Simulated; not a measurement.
# CaF2: pressure against volume

The task here is to estimate one member of a computed series from the others.

Method: DFT LDA, scalar-relativistic.

## The system as given

Symmetry: Fm-3m, No. 225, cubic system. Conventional cell: a = 5.463 Å, b = 5.463 Å, c = 5.463 Å, α = 90.00°, β = 90.00°, γ = 90.00°. Ca (site symmetry m-3m) has 8 F at 2.37 Å in its first shell of neighbours. F (site symmetry -43m) has 4 Ca at 2.37 Å in its first shell of neighbours.

Coordinates:

```
CELL_PARAMETERS angstrom
0.00000 2.73125 2.73125
2.73125 0.00000 2.73125
2.73125 2.73125 0.00000
ATOMIC_POSITIONS crystal
Ca 0.00000 0.00000 0.00000
F 0.25000 0.25000 0.25000
F 0.75000 0.75000 0.75000
```

Atoms are numbered in the order of the input: Ca1, F2, F3.

The first run:

Contents of input.yaml:

```yaml
crystal:
  lattice:
    - [0.0, 2.6943366912, 2.6943366912]
    - [2.6943366912, 0.0, 2.6943366912]
    - [2.6943366912, 2.6943366912, 0.0]
  atoms:
    - { symbol: Ca, position: [0.0, 0.0, 0.0] }
    - { symbol: F, position: [0.25, 0.25, 0.25] }
    - { symbol: F, position: [0.75, 0.75, 0.75] }
kpoints:
  mp_grid: { grid: [10, 10, 10] }
  band_path:
    path:
      - [0.0, 0.0, 0.0]
      - [0.5, 0.0, 0.5]
      - [0.625, 0.25, 0.625]
      - [0.375, 0.375, 0.75]
      - [0.0, 0.0, 0.0]
      - [0.5, 0.5, 0.5]
      - [0.5, 0.25, 0.75]
      - [0.5, 0.0, 0.5]
    npoints: 5
scf:
  occupations: { method: fermi_dirac, width: 0.03 }
hamiltonian:
  xc: lda
  pseudopotentials: { kind: all_electron, lapw: { basis_error: 0.0005 } }
output:
  forces: true
  stress: true
  eigenvalues: true
```

Run with:

```
> dft run input.yaml --threads 1 --pin off --max-ram 4096MiB --backend cpu --events-out ev --progress --plain --runs-dir out
```

Among the steps run: Volume × 0.96, LAPW; Volume × 0.96, PAW; Volume × 0.96, crystal datasets; Volume × 0.99, LAPW; Volume × 0.99, PAW; Volume × 0.99, crystal datasets; Volume × 1.02, LAPW; Volume × 1.02, PAW; Volume × 1.02, crystal datasets; Volume × 1.06, LAPW; Volume × 1.06, PAW; Volume × 1.06, crystal datasets.

One table of the session follows, with a row left open; its other results are not shown here.

It belongs to the step «The equation of state». 

| method | volume (Å³/atom) | pressure (GPa) | gap on the k mesh (eV) |
| --- | --- | --- | --- |
| LAPW | 13.040 | -3.27 | 7.15 |
| LAPW | 13.447 | -5.74 | 6.97 |
| LAPW | 13.855 | -7.79 | 6.80 |
| LAPW | 14.398 | -10.01 | 6.58 |
| PAW | 13.040 | -3.29 | 7.17 |
| PAW | 13.447 | ? | ? |
| PAW | 13.855 | -7.80 | 6.81 |
| PAW | 14.398 | -10.02 | 6.59 |
| crystal datasets | 13.040 | -3.27 | 7.15 |
| crystal datasets | 13.447 | -5.73 | 6.97 |
| crystal datasets | 13.855 | -7.79 | 6.80 |
| crystal datasets | 14.398 | -10.01 | 6.58 |

Q: Estimate the row for PAW, 13.447 from the others.

As computed: pressure (GPa): -5.75; gap on the k mesh (eV): 6.98. In the column «pressure (GPa)» it lies between crystal datasets, 13.855 (-7.79) and LAPW, 13.447 (-5.74).

Limits of these values: Warnings in the runs' records: crystal datasets made.

Run times: 12 timed runs behind this (inputs of 3 atoms) took 2.7 to 17 s of wall time each (median 5.8 s), on one thread of Arm Neoverse V1. The hosts were shared with other jobs. The program was a development build.
